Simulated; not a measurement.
Computed with DFT PBE, scalar-relativistic, plane waves, PAW. All cells share a 420 eV cutoff and Γ-centred k meshes spaced at most about 0.3 Å⁻¹ (2π included). No spin polarisation.

These are static total energies at zero pressure.

Two relaxed structures of RbBH4:

1. Space group F-43m (No. 216), cubic, a = 7.034 Å. Rb has 12 H at 2.98 Å; around B lie 4 H at 1.23 Å; around H lie 1 B at 1.23 Å, 3 H at 2.01 Å, 3 H at 2.96 Å and 3 Rb at 2.98 Å.

2. Space group I4_1/amd (No. 141), tetragonal, a = 7.621 Å, c = 6.562 Å. Around Rb lie 4 H at 2.77 Å, 4 H at 2.95 Å and 2 B at 3.28 Å; around B lie 4 H at 1.23 Å and 2 Rb at 3.28 Å; around H lie 1 B at 1.23 Å, 3 H at 2.01–2.03 Å, 1 Rb at 2.77 Å and 1 Rb at 2.95 Å.

**Question.** Which form is favoured at zero pressure, and by what margin per atom?

**Answer.** Cell 1 is lower, by 81 meV/atom. Cell 1 has space group F-43m (No. 216), 14.5 Å³/atom and a gap of 6.11 eV on its mesh; cell 2 has space group I4_1/amd (No. 141), 15.9 Å³/atom and a gap of 4.91 eV. Counting H atoms around B and Rb (those within 1.25 times the shortest such distance or 1.15 times the sum of covalent radii), cell 1 has Rb 12, B 4 and cell 2 has Rb 8, B 4. The denser one is the lower, and pressure would at first widen the difference. Origin: cell 1, reached from a Materials Project cell; cell 2, invented.

Kohn–Sham gaps at this level usually fall short of measured ones. With hydrogen, zero-point motion can shift such differences by 10 meV/atom or more. Cells relaxed within their symmetry can be saddle points.
